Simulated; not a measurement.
# Two inputs for RbSn₂P₃O₁₂

This input was run with an electronic-structure code:

```yaml
crystal:
  lattice:
    - [4.1676160536, 2.4061742504, 8.0369930213]
    - [-4.1676160536, 2.4061742504, 8.0369930213]
    - [0.0, -4.8123485009, 8.0369930213]
  atoms:
    - { symbol: Rb, position: [0.5, 0.5, 0.5] }
    - { symbol: Rb, position: [0.0, 0.0, 0.0] }
    - { symbol: Sn, position: [0.35063469, 0.35063469, 0.35063469] }
    - { symbol: Sn, position: [0.64936531, 0.64936531, 0.64936531] }
    - { symbol: Sn, position: [0.84447905, 0.84447905, 0.84447905] }
    - { symbol: Sn, position: [0.15552095, 0.15552095, 0.15552095] }
    - { symbol: P, position: [0.53871448, 0.24800036, 0.96197712] }
    - { symbol: P, position: [0.96197712, 0.53871448, 0.24800036] }
    - { symbol: P, position: [0.24800036, 0.96197712, 0.53871448] }
    - { symbol: P, position: [0.46128552, 0.75199964, 0.03802288] }
    - { symbol: P, position: [0.03802288, 0.46128552, 0.75199964] }
    - { symbol: P, position: [0.75199964, 0.03802288, 0.46128552] }
    - { symbol: O, position: [0.67823885, 0.0422225, 0.96913955] }
    - { symbol: O, position: [0.96913955, 0.67823885, 0.0422225] }
    - { symbol: O, position: [0.0422225, 0.96913955, 0.67823885] }
    - { symbol: O, position: [0.32176115, 0.9577775, 0.03086045] }
    - { symbol: O, position: [0.03086045, 0.32176115, 0.9577775] }
    - { symbol: O, position: [0.9577775, 0.03086045, 0.32176115] }
    - { symbol: O, position: [0.52035498, 0.26311709, 0.12616627] }
    - { symbol: O, position: [0.12616627, 0.52035498, 0.26311709] }
    - { symbol: O, position: [0.26311709, 0.12616627, 0.52035498] }
    - { symbol: O, position: [0.47964502, 0.73688291, 0.87383373] }
    - { symbol: O, position: [0.87383373, 0.47964502, 0.73688291] }
    - { symbol: O, position: [0.73688291, 0.87383373, 0.47964502] }
    - { symbol: O, position: [0.62365518, 0.39313678, 0.77047833] }
    - { symbol: O, position: [0.77047833, 0.62365518, 0.39313678] }
    - { symbol: O, position: [0.39313678, 0.77047833, 0.62365518] }
    - { symbol: O, position: [0.37634482, 0.60686322, 0.22952167] }
    - { symbol: O, position: [0.22952167, 0.37634482, 0.60686322] }
    - { symbol: O, position: [0.60686322, 0.22952167, 0.37634482] }
    - { symbol: O, position: [0.34548053, 0.29277151, 0.97410309] }
    - { symbol: O, position: [0.97410309, 0.34548053, 0.29277151] }
    - { symbol: O, position: [0.29277151, 0.97410309, 0.34548053] }
    - { symbol: O, position: [0.65451947, 0.70722849, 0.02589691] }
    - { symbol: O, position: [0.02589691, 0.65451947, 0.70722849] }
    - { symbol: O, position: [0.70722849, 0.02589691, 0.65451947] }
kpoints:
  mp_grid: { grid: [3, 3, 3] }
scf:
  occupations: { method: fermi_dirac, width: 0.025 }
hamiltonian:
  xc: pbe
  pseudopotentials: { kind: paw }
output:
  forces: true
  stress: true
  populations: true
  efg:
    quadrupole_moments_barn: { Rb: 0.1335, Sn: -0.132, O: -0.02558 }
    contact_densities: true
basis:
  ecutwfc: "600 eV"
total_charge: -1
```

The quadrupole moment typed for Sn is that of the 23.9 keV Mössbauer state of ¹¹⁹Sn; the ground state has I = 1/2 and no quadrupole moment.

It converged. Of its output the block on the nuclei alone is shown, without the SCF iterations, energies, forces and stress (one atom of each set):

```
--- PAW observables at the nuclei: V_zz in 10²¹ V/m², potentials from the cell's mean, atoms counted from 1 ---
  atom   1  Rb V_zz =    -7.894539   η = 0.0000   by run symmetry: allowed   C_q = -25.4837 MHz
            electrostatic potential = -5307.676897 V   contact ρ = 361970.176267 e/Å³
  atom   2  Rb V_zz =    -5.625649   η = 0.0000   by run symmetry: allowed   C_q = -18.1597 MHz
            electrostatic potential = -5306.952824 V   contact ρ = 361969.239691 e/Å³
  atom   3  Sn V_zz =    -2.950750   η = 0.0000   by run symmetry: allowed   C_q = +9.4180 MHz
            electrostatic potential = -8168.928313 V   contact ρ = 1236254.059567 e/Å³
  atom   5  Sn V_zz =    -2.054372   η = 0.0000   by run symmetry: allowed   C_q = +6.5570 MHz
            electrostatic potential = -8168.890499 V   contact ρ = 1236251.198784 e/Å³
  atom   7  P  V_zz =    -0.698141   η = 0.9989   by run symmetry: allowed
            electrostatic potential = -1490.284255 V   contact ρ = 16007.608818 e/Å³
  atom  13  O  V_zz =   +11.823091   η = 0.1549   by run symmetry: allowed   C_q = -7.3128 MHz
            electrostatic potential = -621.849606 V   contact ρ = 2155.664499 e/Å³
  atom  19  O  V_zz =   +11.586500   η = 0.2135   by run symmetry: allowed   C_q = -7.1665 MHz
            electrostatic potential = -621.838077 V   contact ρ = 2155.810384 e/Å³
  atom  25  O  V_zz =   +11.333874   η = 0.2610   by run symmetry: allowed   C_q = -7.0102 MHz
            electrostatic potential = -621.904424 V   contact ρ = 2155.940517 e/Å³
  atom  31  O  V_zz =   +10.669108   η = 0.3344   by run symmetry: allowed   C_q = -6.5991 MHz
            electrostatic potential = -621.772890 V   contact ρ = 2156.377893 e/Å³
```

Question: Can these gradients be trusted, and how do they compare with a run on standard settings?

Answer: Only as results of these settings. Against the standard input the change is `basis.ecutwfc`: not typed → 600 eV; `scf.occupations.width`: 0.02 → 0.025; `total_charge`: not typed → -1. A site carries the number of its first atom; V_zz in 10²¹ V/m².

```json
{"site": "Rb1", "V_zz standard": "-7.54", "η standard": "0.00", "V_zz here": "-7.89", "η here": "0.00"}
{"site": "Rb2", "V_zz standard": "-5.40", "η standard": "0.00", "V_zz here": "-5.63", "η here": "0.00"}
{"site": "Sn3", "V_zz standard": "-3.06", "η standard": "0.00", "V_zz here": "-2.95", "η here": "0.00"}
{"site": "Sn5", "V_zz standard": "-2.08", "η standard": "0.00", "V_zz here": "-2.05", "η here": "0.00"}
{"site": "P", "V_zz standard": "0.77", "η standard": "0.98", "V_zz here": "-0.70", "η here": "1.00"}
{"site": "O13", "V_zz standard": "12.10", "η standard": "0.17", "V_zz here": "11.82", "η here": "0.15"}
{"site": "O19", "V_zz standard": "11.95", "η standard": "0.22", "V_zz here": "11.59", "η here": "0.21"}
{"site": "O25", "V_zz standard": "11.65", "η standard": "0.29", "V_zz here": "11.33", "η here": "0.26"}
{"site": "O31", "V_zz standard": "10.90", "η standard": "0.37", "V_zz here": "10.67", "η here": "0.33"}
```

The largest change of V_zz along a kept axis is on O19, from 11.95 to 11.59. In per cent, |V_zz| changes by +4 to +5 on Rb, -4 to -1 on Sn, -3 to -2 on O (all sites that start above 2). On P the largest principal value lies along another axis in the second run, so the two V_zz can't be compared directly. The changed cell holds a charge of -1 on a uniform background, so it isn't the neutral crystal. It has an odd number of electrons and no spin polarisation, so the extra carrier is shared by both spins and spread out, where a real one carries spin and can localise. The gap no longer holds the Fermi energy in the changed run, so its gradients also hang on the k-mesh and the smearing. SCF iterations: 8 and 8.

On the reference run: At this cell the PBE pressure is 7 GPa, so with PBE the cell would grow if it were relaxed. The entry's cell may itself be off. The largest force is 0.6 eV/Å, so the atoms aren't at the calculated equilibrium and relaxing them would move these values. Without spin–orbit coupling (the program notes it for Rb and Sn) the gradients can shift by some per cent, and by up to a factor of two, as the program warns.

Of two timed runs behind this (inputs of 36 atoms), the shorter took 46 s of wall time and the longer 71 s, on one thread of AMD EPYC 9R14 (Zen 4). Launch command: `dft run input.yaml --threads 1 --pin off --max-ram 2560MiB --backend cpu --events-out ev --progress --plain --runs-dir out`. The hosts were shared, so the times are rough. The program was a development build.
